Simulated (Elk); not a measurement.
## Core levels of KBr

```
CELL_PARAMETERS angstrom
0.00000 3.29454 3.29454
3.29454 0.00000 3.29454
3.29454 3.29454 0.00000
ATOMIC_POSITIONS crystal
K 0.00000 0.00000 0.00000
Br 0.50000 0.50000 0.50000
```

Atom numbers follow the list: K1, Br2.

The cell is the one relaxed in the Materials Project (mp-23251), not relaxed further here; entries there can be hypothetical.

Level of theory: DFT, PBE, all-electron APW+lo, Dirac cores, scalar-relativistic bands (Elk 11.2.3 with local patches).

The runs use a Γ-centred 7×7×7 k mesh, Fermi–Dirac smearing of 0.0272 eV, R·Kmax = 8 on the mean sphere radius, lmax = 10, no spin polarisation; local orbitals for empty d or f shells were added to the species files; no run of a second program bears this one out, and levels, gaps and moments can depend on Elk's basis and start.

Levels are Kohn–Sham eigenvalues in eV below the valence-band top. Cores are solved by the Dirac equation on point nuclei, without Breit or QED terms; the bands are scalar-relativistic. These are initial-state values: measured binding energies are usually larger (except deep s levels of the heaviest atoms), while splittings and shifts carry over better.

K1 (sphere radius 2.40 bohr, 17.59 e inside): 1s 3514.2, 2s 345.69, 2p1/2 274.33, 2p3/2 271.44

Task: List the core levels of Br2.

Result: 1s 13305.1, 2s 1723.82, 2p1/2 1551.45, 2p3/2 1503.95, 3s 229.47, 3p1/2 169.55, 3p3/2 162.71.

Task: What are the spin–orbit splittings of the core shells of Br2?

Result: 2p 47.5 eV, 3p 6.8 eV.

Timing: the Elk run behind this (2 atoms in its input) needed 84 s on one thread of Arm Neoverse V1. Command: `OMP_NUM_THREADS=1 elk`. The host was shared with other jobs.
